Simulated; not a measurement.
## TiW: the effect of functional

Crystal: TiW.

```
W Ti
1.0
     1.59373   -2.25463    0.00000
     1.59373    2.25463    0.00000
     0.00000    0.00000    4.46812
W Ti
1 1
Direct
  0.50000 0.50000 0.50000
  0.00000 0.00000 0.00000
```

The cell comes from a database or a generator and needn't be the stable form of this composition.

Alike in all runs:

```yaml
Program: an electronic-structure code
Task: projected density of states
Potentials_or_basis: built-in PAW
k_mesh: 6 × 6 × 4
Occupations: fermi-dirac, width 0.05 eV
Spin: no spin polarisation
```

```csv
functional,cutoff,pressure (GPa)
LDA,420 eV (not typed: the program's choice for these potentials),?
PBEsol,420 eV (not typed: the program's choice for these potentials),-4.8
r2SCAN,500 eV (not typed: the program's choice for these potentials),0.1
HSE06,420 eV (not typed: the program's choice for these potentials),-0.7
PBE0,420 eV (not typed: the program's choice for these potentials),-0.9
r2SCAN0,500 eV (not typed: the program's choice for these potentials),-2.1
```

Question: What does the run with functional LDA give?

Answer: Pressure -10.2 GPa.

Caveats: all runs use coarse meshes; the PAW data sets come from PBE, with cores solved anew for the run's functional, which leaves a small shift of forces and pressure; the thresholds are loose for stress (some runs).

Timing: 6 timed runs behind this (inputs of 2 atoms) took 3.9 to 94 s of wall time each (median 34 s), on 2 threads of AMD EPYC (Zen 3). Launch command: `dft run input.yaml --threads 2 --pin off --max-ram 5632MiB --backend cpu --events-out ev --progress --plain --runs-dir out`. The hosts were shared, so the times are rough. The program was a development build.
